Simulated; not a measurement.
# LiPb: the change of pressure and energy less free atoms with volume per atom

Periodic Kohn-Sham DFT of a crystal at fixed atoms; pressure and stress are positive in compression; the energy is the free energy less that of spherical unpolarised free atoms; site moments are those in the method's own spheres, positive along +z. The results are calculated, by an electronic-structure code.

Cell of the first row (space group R-3m, No. 166):
```
CELL_PARAMETERS angstrom
2.44260 1.41020 2.02060
-2.44260 1.41020 2.02060
0.00000 -2.82050 2.02060
ATOMIC_POSITIONS crystal
Li 0.50000 0.50000 0.50000
Pb 0.00000 0.00000 0.00000
```

Settings of every row: method all-electron LAPW; functional PBEsol; relativity scalar; k mesh 10x10x10; filling fermi-dirac; smearing width 0.03 eV; basis error target 1 meV/atom; nucleus gaussian.

Atom start moment: 0 on all atoms.

Limits: no spin-orbit coupling on heavy atoms.

```
row  volume per atom (Å³)  pressure (GPa)  energy less free atoms (eV/atom)
  1                 20.88           1.307                           -3.2702
  2                21.325           0.443                           -3.2726
  3                21.769          -0.326                           -3.2727
  4                21.991          -0.678                            -3.272
  5                22.213               ?                                 ?
  6                22.435          -1.322                           -3.2692
  7                22.657          -1.615                           -3.2672
  8                23.102          -2.147                            -3.262
  9                23.546          -2.613                           -3.2554
```

Question: what pressure and energy less free atoms should row 5 give?

Worked fit of pressure. Take u = (V_r/V)^(2/3) − 1 with V_r = 22.213 Å³ an atom, which is twice the finite (Eulerian) strain; such expansions in the strain, on which the Birch-Murnaghan equation of state is built, carry the rest volume and the bulk modulus. The shown rows have u = 0.04212, 0.02757, 0.01355, 0.00672, -0.00661, -0.01311, -0.02582, -0.03811. Least squares give pressure = −1.0096 + 48.223 × u + 161.22 × u² GPa; a straight line predicts inner rows, each left out in turn, worse (root mean square 0.082 against 0.00077 GPa). The rows lie off it by -0.001, 0.001, 0.001, 0.000, -0.001, -0.001, 0.000, 0.000. The pressure vanishes at u = 0.0196, or V = 21.57 Å³ an atom, and there the bulk modulus at fixed shape and fractions is B = −V dP/dV = (2/3)(1 + u) dP/du = 37.1 GPa. Letting shape and atoms relax would as a rule lower it, by much in layered, chain or molecular crystals. The withheld row has u = 0, so the fit gives −1.0096 + 48.223 × (0) + 161.22 × (0)² = -1.010 GPa.

The calculation gave -1.01 GPa. The fit meets it to the printed digit.

Worked fit of energy less free atoms. Take u = (V_r/V)^(2/3) − 1 with V_r = 22.213 Å³ an atom, which is twice the finite (Eulerian) strain; such expansions in the strain, on which the Birch-Murnaghan equation of state is built, carry the rest volume and the bulk modulus. The shown rows have u = 0.04212, 0.02757, 0.01355, 0.00672, -0.00661, -0.01311, -0.02582, -0.03811. Least squares give energy less free atoms = −3.27083 − 0.2095 × u + 5.219 × u² + 2.5 × u³ eV/atom; a parabola predicts inner rows, each left out in turn, worse (root mean square 4.5e-05 against 1.9e-05 eV/atom). All shown rows lie on it to the printed digit. Its lowest point lies at u = 0.0198, or V = 21.57 Å³ an atom, and the curvature there gives the bulk modulus at fixed shape and fractions, B = (4/9)(1 + u)² E″(u)/V = 36.9 GPa. Letting shape and atoms relax would as a rule lower it, by much in layered, chain or molecular crystals. The withheld row has u = 0, so the fit gives −3.27083 − 0.2095 × (0) + 5.219 × (0)² + 2.5 × (0)³ = -3.2708 eV/atom.

The calculation gave -3.2709 eV/atom. The fit lies 0.0001 eV/atom (0.58 % of the column's range) above it, one unit of the last digit.

Run times: 8 timed runs behind this (inputs of 2 atoms) took 15 to 19 s of wall time each (median 15 s), on one thread of Arm Neoverse V2. Launch command: `dft run input.yaml --threads 1 --pin off --max-ram 3072MiB --backend cpu --events-out ev --progress --plain --runs-dir out`. The hosts were shared with other jobs. The program was a development build.
